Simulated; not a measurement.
A run of the program is set up as follows.

File input.yaml:

```yaml
crystal:
  lattice:
    - [0.0, 3.2825, 3.2825]
    - [3.2825, 0.0, 3.2825]
    - [3.2825, 3.2825, 0.0]
  atoms:
    - { symbol: Bi, position: [0.5, 0.5, 0.5] }
    - { symbol: La, position: [0.0, 0.0, 0.0] }
hamiltonian:
  xc: lda
  pseudopotentials: { kind: paw }
kpoints:
  mp_grid: { grid: [7, 7, 7] }
  band_path:
    path:
      - [[0.0, 0.0, 0.0], [0.5, 0.0, 0.5], [0.5, 0.25, 0.75], [0.375, 0.375, 0.75], [0.0, 0.0, 0.0], [0.5, 0.5, 0.5], [0.625, 0.25, 0.625], [0.5, 0.25, 0.75], [0.5, 0.5, 0.5], [0.375, 0.375, 0.75]]
      - [[0.625, 0.25, 0.625], [0.5, 0.0, 0.5]]
    npoints: 14
scf:
  occupations: { method: fermi_dirac, width: 0.05 }
  n_extra_bands: 6
output:
  forces: true
  stress: true
  eigenvalues: true
  fatbands: true
```

Potentials or basis: built-in PAW.

Run with:

```sh
$ dft run input.yaml --threads 2 --pin off --max-ram 5632MiB --backend cpu --events-out ev --progress --plain --runs-dir out
```

Estimate the pressure.

-1.5 GPa.

Predict the band gap on the k mesh.

none (metal or under the smearing width).

Levels at the corners of the path, in eV from the Fermi level:
```csv
point,band 11,band 12,band 13,band 14,band 15,band 16
Γ,0.28,0.28,0.28,1.27,1.27,1.27
X,-1.51,-0.22,-0.22,-0.19,1.87,1.90
W,-1.73,-1.37,-1.37,1.58,1.58,1.92
K,-1.84,-1.48,-0.94,1.00,1.84,1.86
Γ,0.28,0.28,0.28,1.27,1.27,1.27
L,-3.25,-1.59,-1.59,1.66,1.84,1.84
U,-1.84,-1.48,-0.94,1.00,1.84,1.86
W,-1.73,-1.37,-1.37,1.58,1.58,1.92
L,-3.25,-1.59,-1.59,1.66,1.84,1.84
K,-1.84,-1.48,-0.94,1.00,1.84,1.86
U,-1.84,-1.48,-0.94,1.00,1.84,1.86
X,-1.51,-0.22,-0.22,-0.19,1.87,1.90
```

Caveat: spin-orbit coupling is left out, which moves the levels of the heavy elements; the PAW data sets come from PBE, with cores solved anew for the run's functional, which leaves a small shift of forces and pressure.

Time and hardware: the LDA band structure behind this (2 atoms in its input) took 4.2 s of wall time on 2 threads of Arm Neoverse V1, with a peak memory of 0.36 GiB. The host was shared, so the time is rough. The program was a development build.
